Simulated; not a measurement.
# Ca (I4/mmm): notebook

Aim: see how the results for Ca move with the level of theory and the settings. Levels: RPBE+D4, PBEsol-PBE, r2SCAN, RPBE+D3(BJ)+ATM. Tasks: elastic constants, projected density of states, magnetic field, single point, equation of state.

Program: an electronic-structure code. These are calculated values, not measurements. Logs are shortened: lines on timing, memory, paths and dates and some standing lists are left out, and cuts for length are marked.

**1. Starting point**

The structure is tetragonal, space group I4/mmm (No. 139). Conventional cell: a = 4.410 Å, b = 4.410 Å, c = 4.392 Å, α = 90.00°, β = 90.00°, γ = 90.00°. Ca (site symmetry 4/mmm) has 8 Ca at 3.81 Å as nearest neighbours.

This isn't the form of Ca at room conditions, which is fcc.

**2. Elastic constants, RPBE+D4, collinear spin, ferromagnetic start**

input.yaml reads:

```yaml
crystal:
  lattice:
    - [-2.2052049036, 2.2052049036, 2.19611481]
    - [2.2052049036, -2.2052049036, 2.19611481]
    - [2.2052049036, 2.2052049036, -2.19611481]
  atoms:
    - { symbol: Ca, position: [0.5, 0.5, 0.0], spin: 0.5 }
kpoints:
  mp_grid: { grid: [7, 7, 7] }
scf:
  occupations: { method: gaussian, width: 0.1 }
hamiltonian:
  xc: rpbe
  dispersion: d4
  pseudopotentials:
    kind: all_electron
    lapw: { basis_error: 0.001, muffin_tin_radii: { Ca: 1.144 } }
magnetization:
  spin_polarized: true
output:
  forces: true
  stress: true
elastic:
  mode: relaxed_ion
  stencil: two_point
```

Potentials or basis: all-electron LAPW, scalar-relativistic.

Started as:

```bash
$ dft run input.yaml --threads 1 --pin off --max-ram 2560MiB --backend cpu --events-out ev --progress --plain --runs-dir out
```

Output:

```text
Warning: RAYON_NUM_THREADS=1 ignored (pool sized by the plan → 1); use --threads N
LAPW: plane waves up to 8.651 Å⁻¹, error target 1.0e-3 eV per atom; small_component_spin mean_spin; Ca in spheres of 1.144 Å, 18 of its electrons in bands, Dirac shells [] (how accurate: hamiltonian.pseudopotentials.lapw.basis_error, Limitations)
Engine: dft, x86_64-unknown-linux-gnu
Pseudopotentials: kind: all_electron
Pseudopotential: Ca, LAPW, valence charge 18, lapw/all_electron/scalar/gaussian/Ca, Koelling and Harmon's equation, gaussian nucleus
Functional definition: RPBE
  parameter kappa = 0.804
  parameter beta = 0.06672455060314922
  exchange = rpbe_x(kappa = kappa, mu = beta*pi^2/3)
  correlation = pbe_c(beta = beta)
Crystal: 1 atoms, lattice volume = 42.718 Å³
Basis set: ecut = 285.1420030687023 eV, 459 PW (Γ), exchange–correlation at level 2
Bands: 14, of which v1, the nominal top of the filled ones, is band 9 counted from 1 (8 counted from 0)
Symmetry: 16 space group operations
Space group: I4/mmm (ITA 139), of the structure as read, at distance tolerance 3.5e-5 Å
Magnetic group: BNS 139.531 (UNI 1191), of the structure as read, at distance tolerance 3.5e-5 Å
k-points: 40 of 343
Non-local potential: Ca, projectors of the file, none
Initial density: superposition of atomic densities (chi_scale 0.1, normalization cell)
Starting moments: Σ|m| = 0.5 μB on 1 of 1 site
Initial wavefunctions: plane waves of lowest kinetic energy (no species holds an atomic orbital)
Functional: x = rpbe, c = pbe(β = 0.06672455060314922)
SCF 1 converged in 10 iterations: F = -18519.114520 eV  dr2 = 1.72e-10
a single point of the input's cell can leave the moments in the input for a lower state (scf.lower_state_search): this run first made a single point of its cell. This run's own SCFs start from the density of the state that the single point found, with the moments in the input. The single point stayed on the moments in the input.
Initial density: read from a saved state, or passed on in memory by an earlier SCF of this step, an earlier step, the calling program or the single point that the run made first
Stability of the state it starts from, as read at its close in the collinear treatment: not read negative (Ritz values of 1 − χ₀K, real part plus size of imaginary part, from 0.46 to 0.62, by its mixing steps under the symmetry group of the SCF that read it); its run was given moments
Starting moments: Σ|m| = 0.5 μB on 1 of 1 site; this step starts from the density that it was given
iter 1 solved again at ethr=8.92e-10 eV; its pass at ethr=1.00e-1 eV (dr2=1.61e-7 eV) is discarded
SCF iter   1: F=—  HF=-18519.114520 eV  |F-HF|=—  |Δ(HF+E_count)|=         —  Δρ=2.26e-7 (↑2.26e-7 ↓2.01e-7)  dr2=1.29e-10  dr2_m=1.13e-12  M=0.200 μB ∫|m|=0.200 μB  β_m=0.30  ethr=8.92e-10  ⟨swp⟩=7.2  Hψ=10722  notcnv=0
preconditioner: auto → none  [insulator: Δε(μ)=0.109 eV  Ē_g=3.950 eV  σ=0.100 eV  W_gap=0.52  n_scr=12 (ndim 8)  ℏωp=8.0 eV  f_vac=0.000  D(μ)=1.28/eV (n_scr^D=12)  ε∞_Penn≈5.1]
SCF iter   2: F=—  HF=-18519.114520 eV  |F-HF|=—  |Δ(HF+E_count)|=  3.71e-10  Δρ=1.51e-7 (↑1.51e-7 ↓1.36e-7)  dr2=5.57e-11  dr2_m=6.82e-13  M=0.200 μB ∫|m|=0.200 μB  β_m=0.56  ethr=4.40e-12 (applied; sched 1.00e-12)  ⟨swp⟩=3.5  Hψ=3656  notcnv=0
[... 146 lines left out ...]
  k-point 0 ↑: bands = ["-404.0544", "-324.1958", "-324.1957", "-324.1957", "-36.9602", "-17.8127", "-17.8124", "-17.8124", "1.1589", "7.5870", "7.6051", "7.6051", "8.5897", "8.6117"]
  k-point 1 ↑: bands = ["-404.0544", "-324.1958", "-324.1957", "-324.1957", "-36.9576", "-17.8376", "-17.8210", "-17.8124", "1.5174", "7.3851", "7.3917", "7.8738", "8.4062", "8.6199"]
  k-point 2 ↑: bands = ["-404.0544", "-324.1958", "-324.1957", "-324.1957", "-36.9518", "-17.8933", "-17.8396", "-17.8122", "2.5194", "6.5614", "6.9745", "8.4538", "8.6099", "8.7004"]
  k-point 39 ↓: bands = ["-404.0472", "-324.1880", "-324.1878", "-324.1878", "-36.9047", "-17.8748", "-17.8708", "-17.8705", "5.3647", "5.5882", "8.5324", "8.5645", "8.8151", "9.3416"]
--- Elastic constants: 4 strain directions × 2 members + reference (group order 16) ---
  dense FFT box of the reference and of every strained cell: 24×24×24
  strains applied: 11, 33, 23, 12; error gains: componentwise 1.00 (the most a stress slope's error grows in a printed constant), spectral 1.41 (1 for all six strains in a standard setting)
  pairwise dispersion correction: d4 (s6 = 1.0, s8 = 1.31183787, s9 = 1.0, a1 = 0.46169493, a2_bohr = 3.15711757), with the weights of each atom's references fixed at the reference crystal's, and the forces and stress that the weights' published response gives there kept as a pressure on the atom's counted neighbours (hamiltonian.dispersion)
  C = ∂σ_k/∂η_j (tension-positive GPa; Voigt order 11 22 33 23 13 12):
        17.379     15.567     15.525     -0.000      0.000      0.000
        15.567     17.379     15.525      0.000      0.000      0.000
        15.533     15.533     18.363      0.000      0.000      0.000
         0.000      0.000     -0.000     19.815      0.000      0.000
         0.000      0.000      0.000      0.000     19.815      0.000
         0.000      0.000     -0.000      0.000      0.000     19.993
  reference stress σ⁰ (GPa):      0.398      0.398      0.388      0.000      0.000     -0.000
  no Pulay correction (none for the plane-wave cutoff is built on LAPW): the batch's stresses and constants are at fixed plane waves
  C* (energy form; C + prestress term) asymmetry max|C*_kj − C*_jk| = 7.380e-4 GPa — a small one proves nothing (zero by symmetry where the batch's group is 432, −43m or m−3m); a large one is finite-difference/SCF noise where every solve meets its electron count
  moduli (Voigt/Reuss/Hill, GPa): K = 16.26/16.24/16.25   G = 12.36/2.44/7.40   E = 19.27   ν = 0.302
  mechanically stable: yes (min eigenvalue of sym C = 1.81 GPa)
  where every solve meets its electron count the energy-path curvature estimates C_jj along a normal strain and C_jj − ¼(σ⁰_aa + σ⁰_bb) along a shear (ab), closely only under elastic.basis: deformed
  strain η (Voigt 11):  stress-route row diagonal C_11 = 17.38 GPa, energy-path curvature d²(F+E_count)/dδ²/Ω₀ = 17.39 GPa
         δ    σ_11 (GPa)             F (eV)   n_scf  n_hpsi   n_pw
    -2.000e-3       0.3621      -18519.1147225       9   65313    475   relax 0 steps, max|allowed force component| 0.00e0 eV/Å
     2.000e-3       0.4316      -18519.1142988       9   64605    475   relax 0 steps, max|allowed force component| 0.00e0 eV/Å
  strain η (Voigt 33):  stress-route row diagonal C_33 = 18.36 GPa, energy-path curvature d²(F+E_count)/dδ²/Ω₀ = 18.37 GPa
         δ    σ_33 (GPa)             F (eV)   n_scf  n_hpsi   n_pw
    -2.000e-3       0.3507      -18519.1147169      10   43299    475   relax 0 steps, max|allowed force component| 0.00e0 eV/Å
     2.000e-3       0.4242      -18519.1143034       9   40447    475   relax 0 steps, max|allowed force component| 0.00e0 eV/Å
  strain η (Voigt 23):  stress-route row diagonal C_44 = 19.81 GPa, energy-path curvature d²(F+E_count)/dδ²/Ω₀ = 19.63 GPa
         δ    σ_23 (GPa)             F (eV)   n_scf  n_hpsi   n_pw
    -2.000e-3      -0.0396      -18519.1145095       8   91630    475   relax 0 steps, max|allowed force component| 0.00e0 eV/Å
     2.000e-3       0.0396      -18519.1145095       9   99816    475   relax 0 steps, max|allowed force component| 0.00e0 eV/Å
  strain η (Voigt 12):  stress-route row diagonal C_66 = 19.99 GPa, energy-path curvature d²(F+E_count)/dδ²/Ω₀ = 19.80 GPa
         δ    σ_12 (GPa)             F (eV)   n_scf  n_hpsi   n_pw
    -2.000e-3      -0.0400      -18519.1145094       8   58790    475   relax 0 steps, max|allowed force component| 0.00e0 eV/Å
     2.000e-3       0.0400      -18519.1145094       8   58768    475   relax 0 steps, max|allowed force component| 0.00e0 eV/Å
```

Run time: 3.1 min. Hardware: 1 thread of AMD EPYC 7R43 (Zen 3), shared host; peak memory 0.4 GiB.

What came out:

- Free energy: -18519.1145 eV
- Pressure: -0.4 GPa
- Band gap on the k mesh: none (metal or under the smearing width)
- Net moment: 0.20 μB per cell
- Absolute moment: 0.20 μB per cell
- Site moments: Ca +0.03 μB

Caveat: this version of the program is known to err on some quantities of such runs, which are left out of the summary and shouldn't be taken from the log; pairwise dispersion overbinds metals, which lowers pressure and volume.

**3. Projected density of states, PBEsol-PBE, spin-orbit coupling, no magnetisation**

input.yaml reads:

```yaml
crystal:
  lattice:
    - [-2.2052049036, 2.2052049036, 2.19611481]
    - [2.2052049036, -2.2052049036, 2.19611481]
    - [2.2052049036, 2.2052049036, -2.19611481]
  atoms:
    - { symbol: Ca, position: [0.5, 0.5, 0.0] }
kpoints:
  mp_grid: { grid: [7, 7, 7] }
  band_path:
    path:
      - [0.0, 0.0, 0.0]
      - [0.0, 0.0, 0.5]
      - [-0.5, 0.5, 0.5]
      - [0.0, 0.0, 0.0]
      - [0.4979431938, 0.4979431938, -0.4979431938]
      - [0.25, 0.25, 0.25]
      - [0.0, 0.5, 0.0]
      - [-0.4979431938, 0.5020568062, 0.4979431938]
    npoints: 8
scf:
  occupations: { method: methfessel_paxton, width: 0.15 }
hamiltonian:
  xc: { exchange: pbesol, correlation: pbe }
  pseudopotentials: { kind: all_electron, lapw: { basis_error: 0.0005 } }
magnetization:
  noncollinear: true
  spin_orbit: true
output:
  forces: true
  stress: true
  eigenvalues: true
  fatbands: true
  dos: { projected: true, de: 0.2, e_range: [-10, 10] }
  populations: true
```

Potentials or basis: all-electron LAPW, relativistic spinors.

Started as:

```bash
$ dft run input.yaml --threads 1 --pin off --max-ram 2560MiB --backend cpu --events-out ev --progress --plain --runs-dir out
```

It took 15 s on 1 thread of Intel Xeon Platinum 8375C at 2.90GHz (Ice Lake), shared host; peak memory 0.34 GiB.

The run converged. Its results:

```yaml
Free_energy: -18488.1203 eV
Pressure: -0.6 GPa
Band_gap_along_the_path: none (metal or under the smearing width)
```

Levels at the corners of the path, in eV from the Fermi level:
```tsv
point	band 7	band 8	band 9	band 10	band 11	band 12	band 13	band 14
Γ	-22.74	-22.74	-4.05	-4.05	2.33	2.33	2.34	2.34
X	-22.76	-22.76	-0.89	-0.89	-0.06	-0.06	1.39	1.39
M	-22.84	-22.84	0.09	0.09	0.10	0.10	3.80	3.80
Γ	-22.74	-22.74	-4.05	-4.05	2.33	2.33	2.34	2.34
Z	-22.84	-22.84	0.09	0.09	0.10	0.10	3.80	3.80
P	-22.81	-22.81	0.34	0.34	0.36	0.36	0.36	0.36
N	-22.76	-22.76	-0.88	-0.88	-0.05	-0.05	1.37	1.37
Z1	-22.84	-22.84	0.09	0.09	0.10	0.10	3.80	3.80
```

States per cell in windows of 1 eV (zero at the Fermi level; states under -8 eV left out):
```csv
from (eV),total,Ca1 4s j=0.5,Ca1 3s j=0.5,Ca1 3p j=1.5,Ca1 3p j=0.5,Ca1 2s j=0.5,Ca1 1s j=0.5
-8.0,0.00,0.00,0.00,0.00,0.00,0.00,0.00
-7.0,0.00,0.00,0.00,0.00,0.00,0.00,0.00
-6.0,0.00,0.00,0.00,0.00,0.00,0.00,0.00
-5.0,0.00,0.00,0.00,0.00,0.00,0.00,0.00
-4.0,0.15,0.15,0.00,0.00,0.00,0.00,0.00
-3.0,0.35,0.33,0.00,0.00,0.00,0.00,0.00
-2.0,0.62,0.52,0.00,0.00,0.00,0.00,0.00
-1.0,0.86,0.45,0.00,0.00,0.00,0.00,0.00
0.0,1.68,0.05,0.00,0.00,0.00,0.00,0.00
1.0,1.96,0.05,0.00,0.00,0.00,0.00,0.00
2.0,1.33,0.04,0.00,0.00,0.00,0.00,0.00
3.0,3.05,0.06,0.00,0.00,0.00,0.00,0.00
4.0,0.00,0.00,0.00,0.00,0.00,0.00,0.00
5.0,0.00,0.00,0.00,0.00,0.00,0.00,0.00
6.0,0.00,0.00,0.00,0.00,0.00,0.00,0.00
7.0,0.00,0.00,0.00,0.00,0.00,0.00,0.00
```

[end of part 1 of 2]
